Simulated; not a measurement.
# Mo2N (I4_1/amd): reference runs, part 2 of 2

Earlier steps stand in the parts before.

### 3 Single point, PBE (atoms moved at random, drawn with an rms of 0.05 Å)

File input.yaml:

```yaml
crystal:
  lattice:
    - [-2.1, 2.1, 4.0]
    - [2.1, -2.1, 4.0]
    - [2.1, 2.1, -4.0]
  atoms:
    - { symbol: Mo, position: [0.743751, 0.756138, 0.013298] }
    - { symbol: Mo, position: [0.4902, 0.986579, 0.497961] }
    - { symbol: Mo, position: [0.024282, 0.513162, 0.511499] }
    - { symbol: Mo, position: [0.265166, 0.252463, 0.008064] }
    - { symbol: "N", position: [0.737452, 0.238272, 0.47693] }
    - { symbol: "N", position: [0.005893, -0.011748, -0.004342] }
kpoints:
  mp_grid: { grid: [9, 9, 9] }
scf:
  occupations: { method: fermi_dirac, width: 0.05 }
hamiltonian:
  xc: pbe
  pseudopotentials: { kind: all_electron, lapw: { basis_error: 0.001 } }
output:
  forces: true
  stress: true
  eigenvalues: true
  populations: true
```

Potentials or basis: all-electron LAPW, scalar-relativistic.

Command:

```
dft run input.yaml --threads 4 --pin off --max-ram 12288MiB --backend cpu --events-out ev --progress --plain --runs-dir out
```

What it wrote:

```text
Warning: RAYON_NUM_THREADS=4 ignored (pool sized by the plan → 4); use --threads N
Mo: projections on atomic orbitals take those of the free atom 1s2 2s2 2p6 3s2 3p6 3d10 4s2 4p6 4d5 5s1, of charge +0.00 (hamiltonian.pseudopotentials.projection_atoms)
N: projections on atomic orbitals take those of the free atom 1s2 2s2 2p3, of charge +0.00 (hamiltonian.pseudopotentials.projection_atoms)
LAPW: plane waves up to 10.059 Å⁻¹, error target 1.0e-3 eV per atom; small_component_spin mean_spin; N in spheres of 0.898 Å, 7 of its electrons in bands, Dirac shells []; Mo in spheres of 1.103 Å, 32 of its electrons in bands, Dirac shells [] (how accurate: hamiltonian.pseudopotentials.lapw.basis_error, Limitations)
Engine: dft, x86_64-unknown-linux-gnu
Pseudopotentials: kind: all_electron
Pseudopotential: Mo, LAPW, valence charge 32, lapw/all_electron/scalar/gaussian/Mo, Koelling and Harmon's equation, gaussian nucleus
Pseudopotential: N, LAPW, valence charge 7, lapw/all_electron/scalar/gaussian/N, Koelling and Harmon's equation, gaussian nucleus
Functional definition: PBE
  parameter kappa = 0.804
  parameter beta = 0.06672455060314922
  exchange = pbe_x(kappa = kappa, mu = beta*pi^2/3)
  correlation = pbe_c(beta = beta)
Crystal: 6 atoms, lattice volume = 70.560 Å³
Basis set: ecut = 385.54348307474555 eV, 1209 PW (Γ), FFT grids on a1+a3, a2+a3, a3, exchange–correlation at level 2
Bands: 86, of which v1, the nominal top of the filled ones, is band 71 counted from 1 (70 counted from 0)
Symmetry: 1 space group operations
Space group: P1 (ITA 1), of the structure as read, at distance tolerance 4.1e-5 Å
k-points: 365 of 729 (time reversal used)
Non-local potential: Mo, projectors of the file, none
Non-local potential: N, projectors of the file, none
Initial density: superposition of atomic densities (chi_scale 0.1, normalization cell, long waves kept (reshape's long-wave potential 0.00 eV rms))
Initial wavefunctions: plane waves of lowest kinetic energy (no species holds an atomic orbital)
Functional: x = pbe(κ = 0.804, μ = 0.2195149727645171), c = pbe(β = 0.06672455060314922)
iter 1 solved again at ethr=1.22e-2 eV; its pass at ethr=1.00e-1 eV (dr2=1.73e1 eV) is discarded
SCF iter   1: F=—  HF=-443700.213474 eV  |F-HF|=—  |Δ(HF+E_count)|=         —  Δρ=1.47e-1  dr2=1.73e1  ethr=1.22e-2  ⟨swp⟩=2.0  Hψ=208063  notcnv=0
preconditioner: auto → Kerker (q_TF=auto, 3.066 Å⁻¹)  [metal: Δε(μ)=0.002 eV  Ē_g=10.502 eV  σ=0.050 eV  W_gap=0.01  n_scr=34 (ndim 8)  ℏωp=25.8 eV  f_vac=0.000  D(μ)=3.57/eV (n_scr^D=34)]
iter 2 solved again at ethr=6.31e-4 eV; its pass at ethr=1.22e-2 eV (dr2=8.96e-1 eV) is discarded
SCF iter   2: F=—  HF=-443693.380423 eV  |F-HF|=—  |Δ(HF+E_count)|=    6.83e0  Δρ=3.61e-2  dr2=8.95e-1  ethr=6.31e-4  ⟨swp⟩=2.0  Hψ=154701  notcnv=0
[... 16 lines left out ...]
Harris-Foulkes:  -443693.087063 eV  (|F-HF|=5.30e-9)
Internal energy: -443693.053173 eV  (E = F + TS)
E sigma→0 (E₀):  -443693.070118 eV
Entropy (-TS):   -0.033890 eV (-5.648 meV/atom)
Fermi energy:    23.568681 eV
--- Per-component energies (eV) ---
  E_band       = -21262.135656
  E_kinetic    = 459700.127984
  E_xc         = -13864.252099
  E_electrostatic = -889528.929057  (all electrons and nuclei)
  E_smearing   = -0.033890  (= −TS)
  E_closure    = 0.000000  (closes the sum)
  E_atoms      = -443631.177928  (free atoms, spherical and without spin; not in F)
  Σ components = -443693.087063   (vs F -443693.087063, Δ=0.00e0)
  Basis errors (estimates in eV, not in F): energy 4.3e-4 per atom: plane waves 3.9e-4 (2.3e-4 summed), levels above the bands 6.7e-85, relativity 1.1e-7, radial functions 3.9e-5, core shells 1.5e-10; eigenvalues (radial functions only) 2.2e-6; not estimated: angular momenta, meshes, grids; target (lapw.basis_error) 1.0e-3; muffin-tin radii N 0.898 Å, Mo 1.103 Å
--- Forces (eV/Å), atoms counted from 1 ---
  atom   1  Mo    -1.46091094     0.09728679    -0.67214298
  atom   2  Mo     0.28419528     0.39196955    -0.01521169
  atom   3  Mo    -0.29401019    -0.08691370    -0.29255795
  atom   4  Mo     0.18065979    -1.06304735     0.76642393
  atom   5  N      0.93371423     0.92176047     0.24920623
  atom   6  N      0.35634263    -0.26105736    -0.03571803
  max |Σ_I F_I| component: 9.21e-6 eV/Å
--- Stress (GPa, compression-positive) ---
       13.137324      -0.329055      -0.863914
       -0.329055      12.617007       0.948377
       -0.863914       0.948377      10.295705
  P = ⅓ Tr σ = 12.0167 GPa (120.167 kbar)
--- Band table (eV; the first three rows and the last of 365) ---
  k-point 0: bands = ["-450.0778", "-450.0665", "-450.0547", "-450.0443", "-354.7883", "-354.7437", "-352.8183", "-352.8044", "-352.7973", "-352.7933", "-352.7846", "-352.7820", "-352.7727", "-352.7600", "-352.7302", "-352.7229", "-352.7105", "-352.7032", "-194.7113", "-194.6975", "-194.6922", "-194.6880", "-194.6773", "-194.6760", "-194.6639", "-194.6510", "-194.6505", "-194.6411", "-194.6326", "-194.6276", "-194.6272", "-194.6236", "-194.6190", "-194.6182", "-194.6110", "-194.6063", "-194.6021", "-194.5966", "-38.1632", "-37.9669", "-37.9305", "-37.9113", "-12.7422", "-12.5221", "-12.4926", "-12.4556", "-12.4538", "-12.2288", "-12.1539", "-12.0079", "-12.0012", "-11.7492", "-11.5730", "-11.5666", "5.8511", "6.3710", "16.5570", "17.4432", "17.4818", "17.8601", "17.9686", "18.1038", "18.1310", "18.5331", "19.0081", "21.4154", "21.4241", "21.8900", "22.3947", "22.6729", "22.8340", "22.9698", "23.5307", "24.0132", "25.4515", "25.8714", "26.1635", "26.2699", "26.4766", "26.5333", "26.9502", "27.7454", "28.0997", "30.3882", "32.8397", "32.9480"]
  k-point 1: bands = ["-450.0778", "-450.0665", "-450.0547", "-450.0443", "-354.7883", "-354.7437", "-352.8183", "-352.8044", "-352.7973", "-352.7933", "-352.7846", "-352.7820", "-352.7727", "-352.7600", "-352.7302", "-352.7229", "-352.7105", "-352.7032", "-194.7113", "-194.6975", "-194.6922", "-194.6880", "-194.6773", "-194.6760", "-194.6639", "-194.6510", "-194.6505", "-194.6411", "-194.6326", "-194.6276", "-194.6272", "-194.6236", "-194.6190", "-194.6182", "-194.6110", "-194.6063", "-194.6021", "-194.5966", "-38.1509", "-37.9720", "-37.9353", "-37.9136", "-12.7130", "-12.5951", "-12.5615", "-12.4427", "-12.4039", "-12.2000", "-12.1272", "-11.9800", "-11.9696", "-11.7732", "-11.6283", "-11.5716", "6.0255", "6.5171", "16.4019", "16.8710", "17.1309", "17.7068", "17.8012", "17.9259", "18.3099", "18.8421", "19.2603", "21.2935", "21.5268", "21.7053", "21.9998", "22.5578", "22.8993", "23.0078", "24.3014", "24.3892", "24.8830", "25.7168", "26.0240", "26.2865", "26.3236", "26.8843", "27.2749", "27.9169", "28.3646", "30.8937", "32.1813", "32.6799"]
  k-point 2: bands = ["-450.0778", "-450.0665", "-450.0547", "-450.0443", "-354.7883", "-354.7437", "-352.8183", "-352.8044", "-352.7973", "-352.7933", "-352.7846", "-352.7820", "-352.7727", "-352.7600", "-352.7302", "-352.7229", "-352.7105", "-352.7032", "-194.7113", "-194.6975", "-194.6922", "-194.6880", "-194.6773", "-194.6760", "-194.6639", "-194.6510", "-194.6505", "-194.6411", "-194.6326", "-194.6276", "-194.6272", "-194.6236", "-194.6190", "-194.6182", "-194.6110", "-194.6063", "-194.6021", "-194.5966", "-38.1172", "-37.9851", "-37.9479", "-37.9217", "-12.7499", "-12.7258", "-12.6144", "-12.3327", "-12.2899", "-12.2622", "-12.0881", "-11.9068", "-11.8837", "-11.8365", "-11.7382", "-11.5771", "6.4923", "6.9040", "15.8911", "16.0074", "16.4719", "16.8865", "17.0789", "17.5281", "18.9512", "19.4002", "20.1340", "21.0062", "21.4521", "21.6263", "21.9286", "22.1876", "23.2343", "23.6720", "23.7706", "24.8183", "24.9299", "25.1494", "25.8665", "26.1600", "26.7421", "27.7602", "28.0248", "28.1090", "29.0760", "30.7497", "32.0921", "32.3107"]
  k-point 364: bands = ["-450.0778", "-450.0665", "-450.0547", "-450.0443", "-354.7883", "-354.7437", "-352.8183", "-352.8044", "-352.7973", "-352.7933", "-352.7846", "-352.7820", "-352.7727", "-352.7600", "-352.7302", "-352.7229", "-352.7105", "-352.7032", "-194.7113", "-194.6975", "-194.6922", "-194.6880", "-194.6773", "-194.6760", "-194.6639", "-194.6510", "-194.6505", "-194.6411", "-194.6326", "-194.6276", "-194.6272", "-194.6236", "-194.6190", "-194.6182", "-194.6110", "-194.6063", "-194.6021", "-194.5966", "-38.0833", "-37.9951", "-37.9559", "-37.9379", "-12.8331", "-12.7627", "-12.5148", "-12.3300", "-12.2396", "-12.2297", "-12.1890", "-11.9506", "-11.8773", "-11.7925", "-11.7012", "-11.6026", "6.8254", "7.1249", "15.4403", "15.6824", "16.0420", "16.3716", "16.8762", "17.0432", "19.7109", "20.0112", "20.4862", "20.8848", "21.0563", "21.1890", "22.1331", "22.5742", "23.0535", "23.6948", "23.9985", "24.7187", "25.1992", "25.3125", "25.6849", "26.1016", "26.8715", "27.4991", "27.8002", "28.6893", "29.4433", "30.1311", "31.3313", "32.6838"]
--- Löwdin populations: 6 sites ---
  site symbol       q [e]
     0     Mo     41.6288
     1     Mo     41.6541
     2     Mo     41.6561
     3     Mo     41.6290
     4      N      7.5737
     5      N      7.5724
  spilling = 0.001570 (of n_electrons = 182.000000)
```

Wall time 13 min (4 threads of AMD EPYC 7R43 (Zen 3), shared host); peak memory 4.4 GiB.

What came out:

- Free energy: -443693.0871 eV
- Pressure: 12.0 GPa
- Largest force: 1.611 eV/Å
- Band gap on the k mesh: none (metal or under the smearing width)
- Loewdin charges: Mo +0.37, +0.35, +0.34; N -0.57 e

Forces on the atoms (eV/Å):
```
Mo  -1.461  0.097 -0.672
Mo   0.284  0.392 -0.015
Mo  -0.294 -0.087 -0.293
Mo   0.181 -1.063  0.766
N    0.934  0.922  0.249
N    0.356 -0.261 -0.036
```

Levels at points of the mesh, in eV from the Fermi level:
```
           k point  band 67  band 68  band 69  band 70  band 71  band 72  band 73  band 74  band 75  band 76
(0.00, 0.00, 0.00)    -2.14    -1.68    -1.17    -0.90    -0.73    -0.60    -0.04     0.44     1.88     2.30
```
